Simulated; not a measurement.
**TiAu: the effect of target pressure**

The system is TiAu.

```xyz
2
Lattice="3.2540 0.0000 0.0000 0.0000 3.2540 0.0000 0.0000 0.0000 3.2540" Properties=species:S:1:pos:R:3 pbc="T T T"
Au    0.0000    0.0000    0.0000
Ti    1.6270    1.6270    1.6270
```

Measurements of this composition are mostly on another form, of space group No. 51.

Alike in all runs:

* Program: an electronic-structure code
* Task: relaxation of cell and atoms
* Functional: PBEsol
* Potentials or basis: all-electron LAPW, scalar-relativistic
* Basis error allowed: 0.001 eV/atom
* k mesh: 8 × 8 × 8
* Occupations: fermi-dirac, width 0.05 eV
* Spin: no spin polarisation

Each run relaxes the cell or the atoms first.

One run gave: relaxed volume 14.52 Å³/atom. Which target pressure did it use?
A. 10 GPa
B. 30 GPa
C. 0 GPa
D. 5 GPa
E. 20 GPa

B.

```csv
target pressure,relaxed volume (Å³/atom)
0 GPa,16.65
5 GPa,16.17
10 GPa,15.76
20 GPa,15.08
30 GPa,14.52
```

Caveats: the volume moved by over 15 % (some runs).

Time and hardware: 5 timed runs behind this (PBEsol cell relaxation; inputs of 2 atoms) took 35 to 42 s of wall time each (median 38 s), on one thread of AMD EPYC 7R43 (Zen 3). The hosts were shared, so the times are rough. The program was a development build.
